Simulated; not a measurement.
## GePd, a database entry at a rescaled volume

```
Pd Ge
1.0
     6.28426    0.00000    0.00000
     0.00000    5.80533    0.00000
     0.00000    0.00000    3.49505
Pd Ge
4 4
Direct
  0.16600 0.00500 0.25000
  0.83400 0.99500 0.75000
  0.66600 0.49500 0.75000
  0.33400 0.50500 0.25000
  0.57500 0.19000 0.25000
  0.42500 0.81000 0.75000
  0.07500 0.31000 0.75000
  0.92500 0.69000 0.25000
```

Method: PBE, no spin polarisation; PAW, plane waves to 420 eV, 6×6×10 Γ-centred mesh, fermi-dirac occupations (width 0.1 eV), atoms fixed.

- Charges: Bader charges in e: Ge +0.37, Pd -0.37. In the mean Ge gives up most and Pd takes most.
- Electronic structure: It is a metal, with about 2 states/eV a cell as the mean within 0.25 eV of the Fermi level, mostly Ge p (49 %), Pd d (33 %) and Ge s (13 %).
- Contacts: Pd–Ge at 2.37 Å: least valence density 0.54 e/Å³ and ELF 0.38 there. Pd–Pd at 2.72 Å: least valence density 0.33 e/Å³ and ELF 0.22 there. Both are smooth PAW fields, read partly inside the augmentation spheres.
- Stress: The pressure is 8.6 GPa (compression positive), so with the atoms held at these fractions the cell would first expand; the forces are large, so a full relaxation may end otherwise. The principal stresses 7.3, 9.1, 9.4 GPa differ, so its shape would change too.

Origin: a database entry at a rescaled volume. Caveats: forces this large suggest misplaced atoms in the database entry; atoms or cell far from equilibrium.

It took 2.9 min on 1 thread of Arm Neoverse V1, on a shared host, peak memory 0.85 GiB, starting from a saved density. The time holds forces, stress, Bader, DOS, bands, ELF.
